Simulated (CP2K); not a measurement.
**GaNi under changes of volume**

One of the cells (12.019 Å³/atom); the others are scaled copies at fixed shape and fractional positions:

```
Ga Ni
1.0
     2.88600    0.00000    0.00000
     0.00000    2.88600    0.00000
     0.00000    0.00000    2.88600
Ga Ni
1 1
Cartesian
  0.0000 0.0000 0.0000
  1.4430 1.4430 1.4430
```

| Quantity | Value |
| --- | --- |
| Program | CP2K 2026.2 |
| Functional | PBE |
| Potentials or basis | POTENTIAL_UZH Ga GTH-PBE-q13, Ni GTH-PBE-q18; TZVP-MOLOPT-PBE-GTH basis |
| Density cutoff | 8844 eV |
| k mesh | 9 × 9 × 9 |
| Occupations | fermi-dirac, width 0.05 eV |
| Spin | collinear spin, ferromagnetic start |
| Starting moments | [0.0, 1.0] μB |

```csv
volume (Å³/atom),energy over the lowest point (meV/atom),pressure (GPa)
11.298,65.65,19.4
11.538,40.25,14.6
11.778,21.68,10.3
12.019,9.20,6.5
12.259,?,?
12.499,0.00,0.0
12.740,2.17,-2.7
```

Task: What does the run at 12.259 Å³/atom give?

Result: Energy over the lowest point 2.17 meV/atom; pressure 3.1 GPa.

Worked out: A Birch-Murnaghan fit of order 3 (a polynomial in V^(-2/3)) to the other rows has its minimum at 12.50 Å³/atom with B0 = V·E''(V) = 150 GPa and B' = 5.0. It gives 2.18 meV/atom at 12.259 Å³/atom, against the run's 2.17, and -dE/dV = 3.0 GPa, against 3.1.

Energies are extrapolated to zero smearing.

Caveats: the basis of atomic orbitals isn't converged, which shifts pressures, moduli and gaps.

Cost: 7 timed runs behind this (PBE single point; inputs of 2 atoms) took 3.4 to 10 min of wall time each (median 4.1 min), on one thread of Arm Neoverse V1. Launch command: `OMP_NUM_THREADS=1 cp2k.psmp -i gani_eos.inp -o gani_eos.out`. The hosts were shared, so the times are rough.
